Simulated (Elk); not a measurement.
Where the states of CaSe lie

```cif
data_structure
_symmetry_space_group_name_H-M 'Fm-3m'
_symmetry_Int_Tables_number 225
_cell_length_a 5.9405
_cell_length_b 5.9405
_cell_length_c 5.9405
_cell_angle_alpha 90.000
_cell_angle_beta 90.000
_cell_angle_gamma 90.000
_cell_volume 209.63
loop_
_atom_site_label
_atom_site_type_symbol
_atom_site_symmetry_multiplicity
_atom_site_Wyckoff_symbol
_atom_site_fract_x
_atom_site_fract_y
_atom_site_fract_z
_atom_site_occupancy
Ca1 Ca 4 a 0.00000 0.00000 0.00000 1
Se1 Se 4 b 0.50000 0.00000 0.00000 1
```

The runs use the primitive cell with vectors (0.000, 2.970, 2.970), (2.970, 0.000, 2.970), (2.970, 2.970, 0.000) Å, to which the k mesh refers.

The cell is the one relaxed in the Materials Project (mp-1415), not relaxed further here; entries there can be hypothetical.

Method: DFT, PBE, all-electron APW+lo, Dirac cores, scalar-relativistic bands (Elk 11.2.3 with local patches).

Numerical set-up: a Γ-centred 7×7×7 k mesh, Fermi–Dirac smearing of 0.0272 eV, R·Kmax = 8 on the mean sphere radius, lmax = 10, no spin polarisation; local orbitals for empty d or f shells were added to the species files; no run of a second program bears this one out, and levels, gaps and moments can depend on Elk's basis and start.

Which of the resolved shells contributes most in the top eV of the valence band?

Se p, with 56 % of all states there; Ca d follows with 5 %.

Tabulate the density of states.

States per eV and cell, averaged over 0.6 eV, from -11.9 to 6.9 eV, with energies (bin centres) from the valence-band top; empty bins are left out. The partial columns, the largest 3 alone, are parts inside the muffin-tin spheres by angular momentum, or the part between the spheres (interstitial), summed over atoms of an element.
```csv
E (eV),total,interstitial,Ca d,Se p
-11.8,0.34,0.08,0.00,0.00
-11.2,3.12,0.61,0.01,0.00
-3.1,0.45,0.23,0.01,0.18
-2.5,2.33,1.17,0.05,0.99
-1.9,1.23,0.57,0.03,0.57
-1.3,3.67,1.49,0.18,1.92
-0.8,2.42,0.91,0.12,1.35
-0.2,0.29,0.10,0.01,0.17
2.1,0.03,0.02,0.01,0.00
2.7,0.33,0.19,0.11,0.01
3.3,0.91,0.49,0.33,0.04
3.9,1.78,0.91,0.66,0.08
4.4,1.68,0.77,0.71,0.05
5.0,4.32,1.53,2.34,0.14
5.6,5.24,1.62,3.11,0.18
6.2,3.11,0.94,1.82,0.13
6.8,1.37,0.52,0.56,0.12
```

The Elk run behind this (2 atoms in its input) took 52 s (wall time) on one thread of Arm Neoverse V1. Command: `OMP_NUM_THREADS=1 elk`. The host was shared, so the time is rough.
